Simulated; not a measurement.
The system is ZnO (zincite).

```
Zn O
1.0
     3.24931    0.00000    0.00000
    -1.62465    2.81398    0.00000
     0.00000    0.00000    5.20571
Zn O
2 2
Direct
  0.66667 0.33333 0.00000
  0.33333 0.66667 0.50000
  0.33333 0.66667 0.87901
  0.66667 0.33333 0.37901
```

Base run:

| Item | Value |
| --- | --- |
| Program | unnamed code |
| Functional | r2SCAN |
| Potentials or basis | all-electron LAPW, scalar-relativistic |
| Cutoff | 397 eV (chosen from the basis error) |
| Basis error allowed | 0.002 eV/atom |
| k mesh | 9 × 9 × 5 |
| Occupations | fermi-dirac, width 0.05 eV |
| Spin | no spin polarisation |

Its results: band gap on the k mesh 1.26 eV, direct; pressure -1.1 GPa; largest force 0.070 eV/Å.

Task: The run is repeated on the same cell with these changes: functional from r2SCAN to LDA. What comes out?

Result: Band gap on the k mesh 0.75 eV, direct; pressure -7.1 GPa; largest force 0.052 eV/Å.

r2SCAN gives the wider gap, since meta-GGAs in the generalised Kohn-Sham scheme recover part of the derivative discontinuity.

Wall-clock times with 4 atoms in the input: LDA band structure, 29 s; r2SCAN band structure, 34 s. They ran on 2 threads of Arm Neoverse V2. This isn't a like-for-like benchmark. The hosts were shared, so the times are rough. The program was a development build.
